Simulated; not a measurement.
**MnRh under changes of volume**

One of the cells (13.746 Å³/atom); the others are scaled copies at fixed shape and fractional positions:

```
CELL_PARAMETERS angstrom
2.77893 0.00000 0.00000
0.00000 2.77893 0.00000
0.00000 0.00000 3.56000
ATOMIC_POSITIONS crystal
Rh 0.50000 0.50000 0.50000
Mn 0.00000 0.00000 0.00000
```

| Property | Result |
| --- | --- |
| Program | unnamed code |
| Functional | HSE06 |
| Potentials or basis | built-in PAW |
| Cutoff | 420 eV (not typed: the program's choice for these potentials) |
| k mesh | 6 × 6 × 4 |
| Occupations | fermi-dirac, width 0.05 eV |
| Spin | collinear spin, ferromagnetic start |
| Starting moments | [0.6, 4.0] μB |

| volume (Å³/atom) | energy over the lowest point (meV/atom) | pressure (GPa) | moment (μB per cell) |
| --- | --- | --- | --- |
| 12.921 | 115.43 | 22.0 | 3.98 |
| 13.196 | ? | ? | ? |
| 13.471 | 55.94 | 12.8 | 4.10 |
| 13.746 | 37.39 | 8.7 | 4.11 |
| 14.021 | 14.95 | 7.3 | 4.06 |
| 14.296 | 5.20 | 4.2 | 4.07 |
| 14.571 | 0.00 | 2.3 | 4.16 |

Q: What does the run at 13.196 Å³/atom give?

A: Energy over the lowest point 82.04 meV/atom; pressure 17.3 GPa; moment 4.06 μB per cell.

The energies don't lie on one smooth curve, so no fit is given. The run at 13.746 Å³/atom lies farthest off, from a change of basis, grid or state.

Energies are extrapolated to zero smearing.

Caveats: all runs use coarse meshes; the magnetic or orbital state may not be the lowest; the PAW data sets come from PBE, with cores solved anew for the run's functional, which leaves a small shift of forces and pressure; the thresholds are loose for stress.

Cost: 7 timed runs behind this (HSE06 single point; inputs of 2 atoms) took 27 to 98 s of wall time each (median 33 s), on one NVIDIA H100 GPU, with 2 threads of AMD EPYC 7R13 (Zen 3). The hosts were shared, and the program was a development build.
